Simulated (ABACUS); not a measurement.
# ZnS: equation of state with HCTH407

Crystal: ZnS.

```
Zn S
1.0
     0.00000    2.70200    2.70200
     2.70200    0.00000    2.70200
     2.70200    2.70200    0.00000
Zn S
1 1
Direct
  0.75000 0.75000 0.75000
  0.00000 0.00000 0.00000
```

| Quantity | Value |
| --- | --- |
| Program | ABACUS 3.10.1 |
| Task | equation of state |
| Functional | HCTH407 |
| Potentials or basis | SPMS ONCV 1.0 PBE |
| Cutoff | 1143 eV |
| Density cutoff | 4572 eV |
| Basis | plane waves |
| k mesh | 7 × 7 × 7 |
| Occupations | fermi-dirac, width 0.05 eV |
| Spin | no spin polarisation |

* Equilibrium volume: 21.51 Å³/atom (rough: see the caveat)
* Bulk modulus: 56 GPa (rough)

Energy against volume, from the lowest point:
```
volume (Å³/atom)  energy (meV/atom)
          18.543              89.54
          19.332              43.31
          20.121              14.52
          20.910               0.00
```

All runs of the series together: 35 s on 4 threads of Intel(R) Xeon(R) Platinum 8488C (Sapphire Rapids), on a shared host.

Caveat: the minimum lies near or beyond the end of the volumes run; the potentials were made for another functional, which shifts forces and pressure.
